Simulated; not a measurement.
Level of theory: DFT PBE, scalar-relativistic, plane waves, PAW. All cells share a 420 eV cutoff and Γ-centred k meshes spaced at most 0.3 Å⁻¹ (0.19 for metals, 2π included).

All energies are static (0 K, no zero-point motion). Larger cells and other orderings weren't all tried, so the list isn't exhaustive. The k mesh leaves about 4 meV/atom of noise in metals. No run is spin-polarised.

Q: Which of these relaxed structures of SrGe₂Rh₂ is the lowest in energy?
A.

Space group P4/mbm (No. 127). a = 7.748 Å, b = 7.748 Å, c = 2.965 Å, α = 90.00°, β = 90.00°, γ = 90.00°
```
atom  site  symmetry       x       y       z
  Sr    2a     4/m..  0.0000  0.0000  0.0000
  Ge    4h      m.2m  0.1513  0.6513  0.5000
  Rh    4g      m.2m  0.3660  0.8660  0.0000
```

B.

Space group P-3m1 (No. 164). a = 4.120 Å, b = 4.120 Å, c = 7.346 Å, α = 90.00°, β = 90.00°, γ = 120.00°
| atom | site | symmetry | x | y | z |
| --- | --- | --- | --- | --- | --- |
| Sr | 1a | -3m. | 0.0000 | 0.0000 | 0.0000 |
| Ge | 2d | 3m. | 0.3333 | 0.6667 | 0.7019 |
| Rh | 2d | 3m. | 0.3333 | 0.6667 | 0.3672 |

C.

Space group I4/mmm (No. 139). a = 4.223 Å, b = 4.223 Å, c = 10.910 Å, α = 90.00°, β = 90.00°, γ = 90.00°
```
atom  site  symmetry       x       y       z
  Sr    2a     4/mmm  0.0000  0.0000  0.0000
  Ge    4e       4mm  0.5000  0.5000  0.1325
  Rh    4d      -4m2  0.5000  0.0000  0.2500
```

A: C. The I4/mmm (No. 139) one; the nearest of the others lies 239 meV/atom higher.

Time and hardware: 6 of the runs behind this (PBE cell relaxation) took 10 s to 7 min of wall time each (median 73 s), on one thread of Arm Neoverse V1 or Arm Neoverse V2 (where recorded). Launch command of the longest: `dft run input.yaml --threads 1 --pin off --max-ram 2560MiB --backend cpu --events-out ev --progress --plain --runs-dir out`. Some hosts were shared with other jobs. The program was a development build.
